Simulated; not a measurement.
**BiSe: equation of state with PBEsol**

Crystal: BiSe.

```
Bi Se
1.0
     0.00000    2.99500    2.99500
     2.99500    0.00000    2.99500
     2.99500    2.99500    0.00000
Bi Se
1 1
Cartesian
  0.0000 0.0000 0.0000
  2.9950 2.9950 2.9950
```

Measurements of this composition are mostly on another form, of space group No. 164.

* Program: an electronic-structure code
* Task: equation of state
* Functional: PBEsol
* Potentials or basis: all-electron LAPW, scalar-relativistic
* Basis error allowed: 0.001 eV/atom
* k mesh: 8 × 8 × 8
* Occupations: fermi-dirac, width 0.05 eV
* Spin: no spin polarisation

```
Equilibrium volume                      : 27.91 Å³/atom
Bulk modulus                            : 63 GPa
Pressure derivative of the bulk modulus : 4.3
```

Energy against volume, from the lowest point:
| volume (Å³/atom) | energy (meV/atom) |
| --- | --- |
| 25.253 | 59.68 |
| 25.791 | 36.59 |
| 26.328 | 19.66 |
| 26.865 | 8.27 |
| 27.403 | 1.88 |
| 27.940 | 0.00 |
| 28.477 | 2.18 |

All runs of the series together: 41 s on 1 thread of Intel(R) Xeon(R) Platinum 8488C (Sapphire Rapids), with other jobs on the host.

 Zero-point motion and thermal expansion aren't in these numbers.
